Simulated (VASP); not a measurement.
# CsHgF3 (Pm-3m) in VASP: further runs

One crystal, CsHgF3, is run at these levels: PBEsol; tasks: single point.

Program: VASP 6.6.1. These are calculated values, not measurements. Logs are shortened: lines on timing, memory, paths and dates and some standing lists are left out, and cuts for length are marked.

### Step 1. The crystal as given

The structure is cubic, space group Pm-3m (No. 221). The conventional cell has a = 4.539 Å, b = 4.539 Å, c = 4.539 Å, α = 90.00°, β = 90.00°, γ = 90.00°. Cs (site symmetry m-3m) is surrounded by 12 F at 3.21 Å. Hg (site symmetry m-3m) is surrounded by 6 F at 2.27 Å. Around F (site symmetry 4/mmm) lie 2 Hg at 2.27 Å.

### Step 2. Single point, PBEsol

INCAR

```
SYSTEM = CsHgF3
  PREC = Accurate
  ENCUT = 520
  EDIFF = 1E-6
  ISMEAR = 0
  SIGMA = 0.01
  LREAL = .FALSE.
  LASPH = .TRUE.
  NELM = 100
  ALGO = Normal
  ISIF = 2
  LWAVE = .FALSE.
  LCHARG = .FALSE.
  GGA = PS
  NBANDS = 29
```

KPOINTS

```
regular mesh
0
G
  4 4 4
  0 0 0
```

POSCAR

```
CsHgF3
1.0
    4.5393279349      0.0000000000      0.0000000000
    0.0000000000      4.5393279349      0.0000000000
    0.0000000000      0.0000000000      4.5393279349
Cs Hg F
1 1 3
Direct
    0.0000000000      0.0000000000      0.0000000000
    0.5000000000      0.5000000000      0.5000000000
    0.0000000000      0.5000000000      0.5000000000
    0.5000000000      0.0000000000      0.5000000000
    0.5000000000      0.5000000000      0.0000000000
```

Potentials or basis: VASP PAW PBE potentials, release 64 (Cs_sv, Hg, F).

Run with:

```sh
> cat potpaw_PBE.64/Cs_sv/POTCAR potpaw_PBE.64/Hg/POTCAR potpaw_PBE.64/F/POTCAR > POTCAR
> mpirun -np 1 vasp_std > vasp.out
```

OUTCAR:

```text
SYSTEM = CsHgF3
   PREC = Accurate
   ENCUT = 520
   EDIFF = 1E-6
   ISMEAR = 0
   LREAL = .FALSE.
   LASPH = .TRUE.
   NELM = 100
   ISIF = 2
   GGA = PS

 ion  position               nearest neighbor table
   1  0.000  0.000  0.000-
   2  0.500  0.500  0.500-   3 2.27   4 2.27   5 2.27   5 2.27   4 2.27   3 2.27
   3  0.000  0.500  0.500-   2 2.27   2 2.27
   4  0.500  0.000  0.500-   2 2.27   2 2.27
   5  0.500  0.500  0.000-   2 2.27   2 2.27

  LATTYP: Found a simple cubic cell.
 ALAT       =     4.5393279349

  Lattice vectors:

 A1 = (   4.5393279349,   0.0000000000,   0.0000000000)
 A2 = (   0.0000000000,   4.5393279349,   0.0000000000)
 A3 = (   0.0000000000,   0.0000000000,   4.5393279349)

Analysis of symmetry for initial positions (statically):
=====================================================================
 Subroutine PRICEL returns:
 Original cell was already a primitive cell.

 Routine SETGRP: Setting up the symmetry group for a
 simple cubic supercell.

 Subroutine GETGRP returns: Found 48 space group operations
 (whereof 48 operations were pure point group operations)
 out of a pool of 48 trial point group operations.

The static configuration has the point symmetry O_h .

Analysis of symmetry for dynamics (positions and initial velocities):
=====================================================================
 Subroutine PRICEL returns:
 Original cell was already a primitive cell.

 Routine SETGRP: Setting up the symmetry group for a
 simple cubic supercell.

 Subroutine GETGRP returns: Found 48 space group operations
 (whereof 48 operations were pure point group operations)
 out of a pool of 48 trial point group operations.

The dynamic configuration has the point symmetry O_h .

 Subroutine INISYM returns: Found 48 space group operations
 (whereof 48 operations are pure point group operations),
 and found     1 'primitive' translations

----------------------------------------------------------------------------------------

                                     Primitive cell

  volume of cell :      93.5351

  direct lattice vectors                    reciprocal lattice vectors
     4.539327935  0.000000000  0.000000000     0.220296928  0.000000000  0.000000000
     0.000000000  4.539327935  0.000000000     0.000000000  0.220296928  0.000000000
     0.000000000  0.000000000  4.539327935     0.000000000  0.000000000  0.220296928

  length of vectors
     4.539327935  4.539327935  4.539327935     0.220296928  0.220296928  0.220296928

  position of ions in fractional coordinates (direct lattice)
     0.000000000  0.000000000  0.000000000
     0.500000000  0.500000000  0.500000000
     0.000000000  0.500000000  0.500000000
     0.500000000  0.000000000  0.500000000
     0.500000000  0.500000000  0.000000000

  ion indices of the primitive-cell ions
   primitive index   ion index
                 1           1
                 2           2
                 3           3
                 4           4
                 5           5

----------------------------------------------------------------------------------------

 KPOINTS: regular mesh

Automatic generation of k-mesh.
 Grid dimensions read from file:
 generate k-points for:    4    4    4

 Generating k-lattice:

  Cartesian coordinates                     Fractional coordinates (reciprocal lattice)
     0.055074232  0.000000000  0.000000000     0.250000000  0.000000000  0.000000000
     0.000000000  0.055074232  0.000000000     0.000000000  0.250000000  0.000000000
     0.000000000  0.000000000  0.055074232     0.000000000  0.000000000  0.250000000

  Length of vectors
     0.055074232  0.055074232  0.055074232

  Shift w.r.t. Gamma in fractional coordinates (k-lattice)
     0.000000000  0.000000000  0.000000000

 Subroutine IBZKPT returns following result:
 ===========================================

 Found     10 irreducible k-points:

 Following reciprocal coordinates:
            Coordinates               Weight
  0.000000  0.000000  0.000000      1.000000
  0.250000  0.000000  0.000000      6.000000
  0.500000  0.000000  0.000000      3.000000
  0.250000  0.250000  0.000000     12.000000
  0.500000  0.250000  0.000000     12.000000
  0.500000  0.500000  0.000000      3.000000
  0.250000  0.250000  0.250000      8.000000
  0.500000  0.250000  0.250000     12.000000
  0.500000  0.500000  0.250000      6.000000
  0.500000  0.500000  0.500000      1.000000
   k-points           NKPTS =     10   k-points in BZ     NKDIM =     10   number of bands    NBANDS=     29
   number of dos      NEDOS =    301   number of ions     NIONS =      5
   total plane-waves  NPLWV =  46656
   dimension x,y,z NGX =    36 NGY =   36 NGZ =   36
   dimension x,y,z NGXF=    72 NGYF=   72 NGZF=   72
   ions per type =               1   1   3
   NGX,Y,Z   is equivalent  to a cutoff of  13.18, 13.18, 13.18 a.u.
   NGXF,Y,Z  is equivalent  to a cutoff of  26.37, 26.37, 26.37 a.u.
 SYSTEM =  CsHgF3
   PREC   = accura    normal or accurate (medium, high low for compatibility)
   ISTART =      0    job   : 0-new  1-cont  2-samecut
   ICHARG =      2    charge: 1-file 2-atom 10-const
   ISPIN  =      1    spin polarized calculation?
   LNONCOLLINEAR =      F non collinear calculations
   LSORBIT =      F    spin-orbit coupling
   LASPH  =      T    aspherical Exc in radial PAW
   ENCUT  =  520.0 eV  38.22 Ry    6.18 a.u.   8.44  8.44  8.44*2*pi/ulx,y,z
   NELM   =    100;   NELMIN=  2; NELMDL= -5     # of ELM steps
   EDIFF  = 0.1E-05   stopping-criterion for ELM
   LREAL  =      F    real-space projection
   EDIFFG = 0.1E-04   stopping-criterion for IOM
   NSW    =      0    number of steps for IOM
   IBRION =     -1    ionic relax: 0-MD 1-quasi-New 2-CG
   NFREE  =      0    steps in history (QN), initial steepest desc. (CG)
   ISIF   =      2    stress and relaxation
   ISYM   =      2    0-nonsym 1-usesym 2-fastsym
   POTIM  = 0.5000    time-step for ionic-motion
   TEBEG  =    0.0;   TEEND  =   0.0 temperature during run
   PSTRESS=    0.0 pullay stress
   NELECT =      42.0000    total number of electrons
   NUPDOWN=      -1.0000    fix difference up-down
   EMIN   =  10.00;   EMAX   =-10.00  energy-range for DOS
   EFERMI =   0.00;   METHOD = LEGACY
   ISMEAR =     0;   SIGMA  =   0.01  broadening in eV -4-tet -1-fermi 0-gaus
   EFERMI_NEDOS =   21; number of points for ismear=-14 and -15
   IALGO  =     38    algorithm
   IMIX   =      4    mixing-type and parameters
     AMIX     =   0.40;   BMIX     =  1.00
     AMIX_MAG =   1.60;   BMIX_MAG =  1.00
  volume/ion in A,a.u.               =      18.71       126.24
  Fermi-wavevector in a.u.,A,eV,Ry     =   1.253621  2.369001 21.382459  1.571566
  Thomas-Fermi vector in A             =   2.387465
   LORBIT       =      0    0 simple, 1 ext, 2 COOP (PROOUT), +10 PAW based schemes
   GGA     = PS    functional components
   LHFCALC =     F    Hartree Fock is set to
   AEXX    =    0.0000 exact exchange contribution
   IVDW    =     0    specifies the selected vdW correction
   LEPSILON=     F    determine dielectric tensor
   LRPA    =     F    only Hartree local field effects (RPA)
 non-spin polarized calculation
 Gauss-broadening in eV      SIGMA  =   0.01
  energy-cutoff  :      520.00
  volume of cell :       93.54
 maximum number of plane-waves:      2542
 NGX is ok and might be reduce to    36
   NGX = 17   NGY = 17   NGZ = 17

 number of electron      42.0000045 magnetization

 Free energy of the ion-electron system (eV)
  ---------------------------------------------------
  ext. energy  EPLUGINS =         0.00000000
  ---------------------------------------------------
  free energy    TOTEN  =       -17.28689377 eV

  energy without entropy =      -17.28689377  energy(sigma->0) =      -17.28689377

 E-fermi :   0.0442     XC(G=0):  -9.6567

 val. band max:       -0.0853001086   @ k =   0.5000   0.5000   0.5000
 cond. band min:       0.4029476704   @ k =   0.0000   0.0000   0.0000
 fundamental gap:      0.4882477791
 Fermi energy:         0.0442170848

 k-point     1 :       0.0000    0.0000    0.0000
  band No.  band energies     occupation
      1     -21.6538      2.00000
      2     -21.3328      2.00000
      3     -21.3328      2.00000
      4     -19.2198      2.00000
      5      -6.2842      2.00000
      6      -6.2842      2.00000
[... 21 lines left out ...]
     28       9.0975      0.00000
     29      10.8694      0.00000

 k-point     2 :       0.2500    0.0000    0.0000
  band No.  band energies     occupation
      1     -21.5912      2.00000
      2     -21.3372      2.00000
      3     -21.3316      2.00000
      4     -19.2379      2.00000
      5      -6.3828      2.00000
      6      -6.2409      2.00000
[... 21 lines left out ...]
     28       9.1522      0.00000
     29      11.2628      0.00000

 k-point     3 :       0.5000    0.0000    0.0000
  band No.  band energies     occupation
      1     -21.5134      2.00000
      2     -21.3561      2.00000
      3     -21.3297      2.00000
      4     -19.2560      2.00000
      5      -6.6945      2.00000
      6      -6.2012      2.00000
[... 21 lines left out ...]
     28      10.5755      0.00000
     29      10.9042      0.00000

 k-point     4 :       0.2500    0.2500    0.0000
  band No.  band energies     occupation
      1     -21.5351      2.00000
      2     -21.3336      2.00000
      3     -21.3333      2.00000
      4     -19.2496      2.00000
      5      -6.4010      2.00000
      6      -6.3188      2.00000
[... 21 lines left out ...]
     28       9.1293      0.00000
     29      10.1032      0.00000

 k-point     5 :       0.5000    0.2500    0.0000
  band No.  band energies     occupation
      1     -21.4675      2.00000
      2     -21.3450      2.00000
      3     -21.3308      2.00000
      4     -19.2613      2.00000
      5      -6.6526      2.00000
      6      -6.3354      2.00000
[... 21 lines left out ...]
     28      10.2547      0.00000
     29      10.4027      0.00000

 k-point     6 :       0.5000    0.5000    0.0000
  band No.  band energies     occupation
      1     -21.4184      2.00000
      2     -21.3333      2.00000
      3     -21.3333      2.00000
      4     -19.2668      2.00000
      5      -6.5835      2.00000
      6      -6.5003      2.00000
[... 21 lines left out ...]
     28       9.1511      0.00000
     29      10.0329      0.00000

 k-point     7 :       0.2500    0.2500    0.2500
  band No.  band energies     occupation
      1     -21.4839      2.00000
      2     -21.3316      2.00000
      3     -21.3316      2.00000
      4     -19.2533      2.00000
      5      -6.4889      2.00000
      6      -6.4889      2.00000
[... 21 lines left out ...]
     28       9.1154      0.00000
     29      11.4348      0.00000

 k-point     8 :       0.5000    0.2500    0.2500
  band No.  band energies     occupation
      1     -21.4223      2.00000
      2     -21.3381      2.00000
      3     -21.3299      2.00000
      4     -19.2570      2.00000
      5      -6.6607      2.00000
      6      -6.5776      2.00000
[... 21 lines left out ...]
     28       9.6885      0.00000
     29      10.8239      0.00000

 k-point     9 :       0.5000    0.5000    0.2500
  band No.  band energies     occupation
      1     -21.3741      2.00000
      2     -21.3311      2.00000
      3     -21.3311      2.00000
      4     -19.2527      2.00000
      5      -6.7011      2.00000
      6      -6.7011      2.00000
[... 21 lines left out ...]
     28      10.7429      0.00000
     29      10.9222      0.00000

 k-point    10 :       0.5000    0.5000    0.5000
  band No.  band energies     occupation
      1     -21.3290      2.00000
      2     -21.3290      2.00000
      3     -21.3290      2.00000
      4     -19.2385      2.00000
      5      -6.8925      2.00000
      6      -6.8925      2.00000
[... 21 lines left out ...]
     28      11.2653      0.00000
     29      11.8523      0.00000

------------------------ aborting loop because EDIFF is reached ----------------------------------------

  FORCE on cell =-STRESS in cart. coord.  units (eV):
  Direction    XX          YY          ZZ          XY          YZ          ZX
  --------------------------------------------------------------------------------------
  -------------------------------------------------------------------------------------
  Total        0.9510204      0.9510204      0.9510204      0.0000000      0.0000000     -0.0000000
  in kB       16.2901743     16.2901743     16.2901743      0.0000000      0.0000000     -0.0000000
  external PRESSURE =      16.2901743 kB  Pullay stress =       0.0000000 kB

 VOLUME and BASIS-vectors are now :
 -----------------------------------------------------------------------------
  energy-cutoff  :      520.00
  volume of cell :       93.54
      direct lattice vectors                 reciprocal lattice vectors
     4.539327935  0.000000000  0.000000000     0.220296928  0.000000000  0.000000000
     0.000000000  4.539327935  0.000000000     0.000000000  0.220296928  0.000000000
     0.000000000  0.000000000  4.539327935     0.000000000  0.000000000  0.220296928

 POSITION                                       TOTAL-FORCE (eV/Angst)
 -----------------------------------------------------------------------------------
      0.00000      0.00000      0.00000         0.000000      0.000000      0.000000
      2.26966      2.26966      2.26966         0.000000      0.000000      0.000000
      0.00000      2.26966      2.26966         0.000000      0.000000      0.000000
      2.26966      0.00000      2.26966         0.000000      0.000000      0.000000
      2.26966      2.26966      0.00000         0.000000      0.000000      0.000000
 -----------------------------------------------------------------------------------
    total drift:                                0.000000      0.000000      0.000000

  FREE ENERGIE OF THE ION-ELECTRON SYSTEM (eV)
  ---------------------------------------------------
  free  energy   TOTEN  =       -17.2868937676 eV

  energy  without entropy=      -17.2868937676  energy(sigma->0) =      -17.28689377
```

It took 26 s on 1 thread of Intel Xeon Platinum 8375C at 2.90GHz (Ice Lake), shared host; peak memory 0.21 GiB.

Results:

```yaml
Free_energy: -17.2869 eV
Pressure: 1.6 GPa
Band_gap_on_the_k_mesh: 0.49 eV, indirect (least direct gap 2.76 eV)
```

Caveat: the PAW data sets were made with another functional, which shifts forces and pressure a little; spin-orbit coupling is left out, which moves the levels of the heavy elements.

### Step 3. Single point, PBEsol

This run uses another cell than the first one, of 20.43 Å³/atom, 1.092 times its volume.

INCAR

```
SYSTEM = CsHgF3
ALGO     = Fast           ! electronic algorithm
EDIFF    = 1E-7           ! SCF threshold, eV
ENCUT    = 520            ! plane-wave cutoff, eV
GGA      = PS             ! functional
ISIF     = 2              ! what is computed and relaxed
ISMEAR   = 0              ! smearing method
LASPH    = .True.         ! aspherical terms in the spheres
LCHARG   = .True.         ! write CHGCAR
LELF     = .True.         ! ELF
LREAL    = .False.        ! projectors in reciprocal space
LVHAR    = .True.       
LWAVE    = .False.        ! write WAVECAR
NBANDS   = 29             ! bands
NELM     = 100            ! most SCF steps
PREC     = Accurate       ! precision mode
SIGMA    = 0.01           ! smearing width, eV
```

KPOINTS

```
k-points
0
Gamma
  4 4 4
  0 0 0
```

POSCAR: that of step 2 with these lines changed.

```diff
@@ -2,5 +2,5 @@
 1.0
-    4.5393279349      0.0000000000      0.0000000000
-    0.0000000000      4.5393279349      0.0000000000
-    0.0000000000      0.0000000000      4.5393279349
+    4.6742376865      0.0000000000      0.0000000000
+    0.0000000000      4.6742376865      0.0000000000
+    0.0000000000      0.0000000000      4.6742376865
 Cs Hg F
```

Potentials or basis: VASP PAW PBE potentials, release 64 (Cs_sv, Hg, F).

Run with:

```sh
> cat potpaw_PBE.64/Cs_sv/POTCAR potpaw_PBE.64/Hg/POTCAR potpaw_PBE.64/F/POTCAR > POTCAR
> mpirun -np 1 vasp_std > vasp.out
```

Run time: 31 s. Hardware: 1 thread of Intel Xeon Platinum 8375C at 2.90GHz (Ice Lake), shared host; peak memory 0.21 GiB.

It converged, with:

| Property | Result |
| --- | --- |
| Free energy | -17.2502 eV |
| Pressure | -3.1 GPa |
| Band gap on the k mesh | 0.51 eV, indirect (least direct gap 2.26 eV) |

Levels at points of the mesh, in eV from the valence-band top:
| k point | band 19 | band 20 | band 21 | band 22 | band 23 | band 24 |
| --- | --- | --- | --- | --- | --- | --- |
| (0.00, 0.00, 0.00) | -1.74 | -1.74 | -1.74 | 0.51 | 6.83 | 6.83 |
| (0.50, 0.00, 0.00) | -1.95 | -1.57 | -1.57 | 3.00 | 6.28 | 7.51 |
| (0.50, 0.50, 0.00) | -1.70 | -1.63 | 0.00 | 4.01 | 7.96 | 8.08 |
| (0.50, 0.50, 0.50) | -1.46 | 0.00 | 0.00 | 5.20 | 6.17 | 6.17 |

Caveat: the PAW data sets were made with another functional, which shifts forces and pressure a little; spin-orbit coupling is left out, which moves the levels of the heavy elements. PBEsol gaps usually lie below the measured ones, often by a third to a half.
